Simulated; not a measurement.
# NaFeF$_{3}$, a database entry at a rescaled volume

```
Na Fe F
1.0
     3.12353    0.00000    0.00000
     1.56176   -5.08123    0.00000
     0.00000    0.00000   -7.42496
Na Fe F
2 2 6
Direct
  0.74570 0.50860 0.75000
  0.25430 0.49140 0.25000
  0.00000 0.00000 0.00000
  0.00000 0.00000 0.50000
  0.08420 0.83160 0.75000
  0.91580 0.16840 0.25000
  0.62780 0.74440 0.05630
  0.37220 0.25560 0.55630
  0.37220 0.25560 0.94370
  0.62780 0.74440 0.44370
```

The numbers come from plane-wave PAW DFT: PBE, no spin polarisation, 420 eV, 9×9×4 Γ-centred k points, fermi-dirac occupations (width 0.1 eV). Nothing was relaxed.

(1) What does the stress say?

(2) Describe some of the short contacts.

(3) How is the charge shared?

(4) Is there a gap, and of what kind?

(5) Which orbitals make up the band edges?

(6) Which atom feels the largest force, and which way?

(7) What is the formation energy?

Origin: a database entry at a rescaled volume. Caveats: no spin polarisation, so a magnetic state may lie lower.

Answers

(1) The pressure is -6.5 GPa (compression positive), so with the atoms held at these fractions the cell would first shrink. The principal stresses -7.3, -6.3, -5.9 GPa differ, so its shape would change too.

(2) Fe–F at 2.04 Å: least valence density 0.38 e/Å³ and ELF 0.04 there. Na–F at 2.27 Å: least valence density 0.14 e/Å³ and ELF 0.02 there, a closed-shell (ionic or weak) contact. Both are smooth PAW fields, read partly inside the augmentation spheres.

(3) Bader charges in e: Na +0.90, Fe +1.31, F -0.74. In the mean Fe gives up most and F takes most.

(4) The gap is 0.60 eV, indirect (the least direct gap found is 0.61 eV).

(5) Within 0.7 eV of the edges, the states project mainly on Fe d (94 %) below the gap and on Fe d (83 %) and F p (14 %) above it.

(6) The largest is on F9 (and as large on other atoms): 0.80 eV/Å, components (0.00, 0.77, -0.21). It makes 49° with the line to a nearest neighbour, Fe3 at 2.07 Å.

(7) -1.93 eV an atom against the elements' usual phases (free molecules for gases, crystals otherwise, with no correction for O₂ or N₂), so it is bound against them; other compounds may still compete. Relaxing would lower it.

Run time: the run behind this (10 atoms in its input) took 62 s on one thread (processor not recorded). The program was a development build.
